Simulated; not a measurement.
**K2Te with a K vacancy: gradients before and after relaxing the atoms**

Start: a supercell of K2Te (antifluorite type, Fm-3m) built from a Materials Project structure (computed, not necessarily an observed phase), with all atoms left at the host's positions.

Space group F-43m (No. 216); a = 16.3648 Å.

| site | Wyckoff | site symmetry | x | y | z |
| --- | --- | --- | --- | --- | --- |
| K1 | 24f | 2.mm | 0.0000 | 0.7500 | 0.0000 |
| K7 | 4c | -43m | 0.2500 | 0.2500 | 0.2500 |
| K8 | 4a | -43m | 0.5000 | 0.0000 | 0.5000 |
| K9 | 24g | 2.mm | 0.7500 | 0.0000 | 0.7500 |
| K15 | 4b | -43m | 0.0000 | 0.5000 | 0.0000 |
| Te16 | 16e | .3m | 0.3750 | 0.1250 | 0.3750 |
| Te19 | 16e | .3m | 0.8750 | 0.8750 | 0.6250 |

One atom of each set is listed; the run and its k-mesh use a cell of 23 atoms with edges of 11.57, 11.57, 11.57 Å.

All values are calculated (DFT, PBE, plane waves and PAW, scalar-relativistic, 420 eV cutoff, Γ-centred 2×2×2 k-points, Fermi–Dirac smearing 0.01 eV, cell charge -1), not measured.

The largest force at the start is 0.30 eV/Å. Relaxing the ions at fixed cell moves them by 0.220 Å at most (atom 11, K) and 0.122 Å rms. End positions:

K1 (0.0000, 0.7470, 0.0000)
K7 (0.2500, 0.2500, 0.2500)
K8 (0.5000, 0.0000, 0.5000)
K9 (0.7500, 0.9866, 0.7500)
K15 (0.0000, 0.5000, 0.0000)
Te16 (0.3751, 0.1249, 0.3751)
Te19 (0.8785, 0.8785, 0.6215)

```json
{"site": "K1", "moved (Å)": "0.048", "first shell before": "4 Te at 3.54 Å, 6 K at 4.09 Å", "first shell after": "4 Te at 3.48–3.57 Å, 6 K at 4.04–4.14 Å", "V_zz before (10²¹ V/m²)": "0.24", "η before": "0.24"}
{"site": "K9", "moved (Å)": "0.220", "first shell before": "4 Te at 3.54 Å, 5 K at 4.09 Å", "first shell after": "4 Te at 3.46–3.67 Å, 5 K at 4.10–4.31 Å", "V_zz before (10²¹ V/m²)": "0.27", "η before": "0.61"}
{"site": "Te16", "moved (Å)": "0.002", "first shell before": "8 K at 3.54 Å", "first shell after": "8 K at 3.54–3.67 Å", "V_zz before (10²¹ V/m²)": "1.83", "η before": "0.00"}
{"site": "Te19", "moved (Å)": "0.100", "first shell before": "7 K at 3.54 Å", "first shell after": "7 K at 3.44–3.48 Å", "V_zz before (10²¹ V/m²)": "-6.19", "η before": "0.00"}
```

Q: How do the gradients change?

A: 

```json
{"site": "K1", "V_zz after": "0.33", "η after": "0.31", "change of V_zz": "+0.09"}
{"site": "K9", "V_zz after": "0.99", "η after": "0.83", "change of V_zz": "+0.72"}
{"site": "Te16", "V_zz after": "-1.17", "η after": "0.00", "change of V_zz": "-3.00"}
{"site": "Te19", "V_zz after": "-4.41", "η after": "0.00", "change of V_zz": "+1.78"}
```

The largest change of V_zz is on Te16, from 1.83 to -1.17. In per cent, |V_zz| changes by -29 on Te (all sites that start above 0.5, bar those whose gradient vanishes or changes sign or whose main axis turns by over 40°). On K9, K1 V_xx and V_yy change places (or their axes turn by over 50°), so the two values of η hide a larger change. V_zz changes sign on Te16 (same axis). Sites without a gradient aren't listed.

The defect repeats with the cell of 23 atoms, so it feels its images: sites between two images don't show the values beside a lone defect, and zeros or small values of η there can come from the images' arrangement. A uniform background compensates the cell's charge. Without spin–orbit coupling the gradients at and beside Te can be off by some per cent, at some sites by more.
Before: The neighbours have not yet relaxed around the defect (largest force 0.30 eV/Å), so a real crystal will differ.

Of two timed runs behind this (inputs of 23 atoms), the shorter needed 63 s of wall time and the longer 2.1 min, on one thread of Arm Neoverse V1. Launch command: `dft run input.yaml --threads 1 --pin off --max-ram 3072MiB --backend cpu --events-out ev --progress --plain --runs-dir out`. The machines were shared, and the program was a development build.
